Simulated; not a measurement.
Runs of the program on CS2. Symmetry: Cmce, No. 64, orthorhombic system. Conventional cell: a = 7.292 Å, b = 5.989 Å, c = 9.851 Å, α = 90.00°, β = 90.00°, γ = 90.00°. S (site symmetry m) is surrounded by 1 C at 1.56 Å. Around C (site symmetry 2/m) lie 2 S at 1.56 Å. The cell comes from a database or a generator and needn't be the stable form of this composition.

```tsv
level	gap on the mesh (eV)	pressure (GPa)	relaxed volume (Å³/atom)	largest force (eV/Å)
PBEsol	2.91	0.0	27.53	0.01
PBEsol+D3(BJ)	2.47	0.0	22.71	-
PBEsol+D4	2.55	0.0	23.46	0.01
PBEsol+D3(BJ)-ATM	(b)	0.0	(a)	-
```

Alike in all rows: task relaxation of cell and atoms; potentials or basis built-in PAW; no spin polarisation; cell relaxed; k mesh 6 × 6 × 3; cutoff (eV) 420; smearing fermi-dirac 0.05 eV.

Fill in the values left out.

(a) 23.01; (b) 2.50.

Caveats: the volume moved by over 15 %; odd divisions of the mesh miss points on the zone boundary, where band edges often lie, so the gap on the mesh can be too wide; the plane-wave basis is chosen anew once the cell has moved, so the energies of steps on either side of that aren't comparable; the PAW data sets come from PBE, with cores solved anew for the run's functional, which leaves a small shift of forces and pressure.

A k mesh can miss the band edges.

Timing: 4 timed runs behind this (inputs of 6 atoms) took 1.8 to 2.2 min of wall time each, on one thread of Intel Xeon at 2.3 GHz. Of these: PBEsol cell relaxation, 1.8 min; PBEsol+D3(BJ) cell relaxation, 2 min; PBEsol+D4 cell relaxation, 2.2 min. This isn't a like-for-like benchmark. The hosts were shared, and the program was a development build.
